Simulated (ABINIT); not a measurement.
Runs of ABINIT 10.8.3 (patched build) on TaN. Symmetry: Fm-3m, No. 225, cubic system. The conventional cell has a = 4.423 Å, b = 4.423 Å, c = 4.423 Å, α = 90.00°, β = 90.00°, γ = 90.00°. Ta (site symmetry m-3m) is surrounded by 6 N at 2.21 Å. N (site symmetry m-3m) has 6 Ta at 2.21 Å as nearest neighbours. The cell comes from a database or a generator and needn't be the stable form of this composition.

| potentials or basis | cutoff (eV) | fine-grid cutoff | V0 of scaled cells (Å³/atom) | B0 (GPa) |
| --- | --- | --- | --- | --- |
| JTH PAW PBE v2.0 | 707 | 1306.15 eV | (b) | 331 |
| SG15 NC PBE v1.2 | 1088 | - | 10.76 | 327 |
| unnamed-code NC PBE | 1252 | - | 10.78 | 327 |
| SPMS NC PBE v1.0 | 952 | - | 10.76 | 328 |
| PseudoDojo NC SR PBE v0.4.1 standard | 1143 | - | 10.76 | (a) |

Alike in all rows: task equation of state; level PBE; no spin polarisation; cell as given; k mesh 10 × 10 × 10; smearing fermi-dirac 0.05 eV.

Task: Estimate the missing entries.

Result: (a) 329; (b) 10.77.

Caveats: pressures at fixed basis lie under the slope of the energies.

Time and hardware: 5 timed runs behind this (PBE equation of state; inputs of 2 atoms) took 71 s to 4 min of wall time each (median 1.8 min), on one thread of AMD EPYC 9R45 (Zen 5). Launch command: `abinit run.abi > log 2>&1`. The hosts were shared with other jobs.
